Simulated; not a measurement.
# TiPt: pressure up to the limit of the methods

One table from this session's results is given with a row withheld; the runs are named, their logs left out.

Program: an electronic-structure code. Level of theory: DFT PBE, with the methods named in each step. These are calculated values, not measurements.

1 further run of the same task is left out (for a known fault of the program).

**The system as given**

The structure is cubic, space group Pm-3m (No. 221). Conventional cell: a = 3.179 Å, b = 3.179 Å, c = 3.179 Å, α = 90.00°, β = 90.00°, γ = 90.00°. Ti (site symmetry m-3m) has 8 Pt at 2.75 Å as nearest neighbours. Pt (site symmetry m-3m) has 8 Ti at 2.75 Å as nearest neighbours.

Structure file:

```cif
data_structure
_symmetry_space_group_name_H-M 'P 1'
_symmetry_Int_Tables_number 1
_cell_length_a 3.1793
_cell_length_b 3.1793
_cell_length_c 3.1793
_cell_angle_alpha 90.000
_cell_angle_beta 90.000
_cell_angle_gamma 90.000
_cell_volume 32.14
loop_
_atom_site_label
_atom_site_type_symbol
_atom_site_fract_x
_atom_site_fract_y
_atom_site_fract_z
_atom_site_occupancy
Ti1 Ti 0.50000 0.50000 0.50000 1
Pt1 Pt 0.00000 0.00000 0.00000 1
```

Whether this phase is the stable one at these pressures isn't tested.

Atoms are numbered in the order of the input: Ti1, Pt2.

The first run:

The input, input.yaml:

```yaml
crystal:
  lattice:
    - [3.179305, 0.0, 0.0]
    - [0.0, 3.179305, 0.0]
    - [0.0, 0.0, 3.179305]
  atoms:
    - { symbol: Ti, position: [0.5, 0.5, 0.5] }
    - { symbol: Pt, position: [0.0, 0.0, 0.0] }
kpoints:
  mp_grid: { grid: [11, 11, 11] }
  band_path:
    path:
      - [0.0, 0.0, 0.0]
      - [0.0, 0.5, 0.0]
      - [0.5, 0.5, 0.0]
      - [0.0, 0.0, 0.0]
      - [0.5, 0.5, 0.5]
      - [0.0, 0.5, 0.0]
      - [0.5, 0.5, 0.5]
      - [0.5, 0.5, 0.0]
    npoints: 14
scf:
  occupations: { method: fermi_dirac, width: 0.05 }
hamiltonian:
  xc: pbe
  pseudopotentials: { kind: all_electron, lapw: { basis_error: 0.001 } }
output:
  forces: true
  stress: true
  eigenvalues: true
  populations: true
```

Run with:

```console
$ dft run input.yaml --threads 1 --pin off --max-ram 2048MiB --backend cpu --events-out ev --progress --plain --runs-dir out
```

Among the steps run: The reference volume, LAPW; Volume scaled by 1, crystal datasets; Volume scaled by 0.75, LAPW; Volume scaled by 0.7, LAPW; Volume scaled by 0.5, LAPW; Volume scaled by 0.5, crystal datasets.

One of the session's tables, all rows but one given; the rest of the session is left out.

```
          method  volume over the first  volume (Å³/atom)  pressure (GPa)
            LAPW                      1            16.068           -0.03
            LAPW                   0.75            12.051           99.67
            LAPW                    0.7            11.248          142.92
            LAPW                    0.5             8.034          550.98
             PAW                      1            16.068           -0.01
             PAW                   0.75            12.051           99.73
             PAW                    0.7                 ?               ?
             PAW                    0.5             8.034          550.96
crystal datasets                      1            16.068           -0.03
crystal datasets                    0.5             8.034          550.98
```

Q: Estimate the row for PAW, 0.7 from the others.

As computed: volume (Å³/atom): 11.248; pressure (GPa): 142.98.

To keep in mind: Rows by PAW come from runs of the same series that aren't printed here. Warnings in the runs' records: stress scf threshold loose, crystal datasets made, gradients without spin orbit.

Time and hardware: 14 timed runs behind this (inputs of 2 atoms) took 0.79 to 15 s of wall time each (median 1.2 s), on one thread of AMD EPYC 9R45 (Zen 5). The hosts were shared, and the program was a development build.
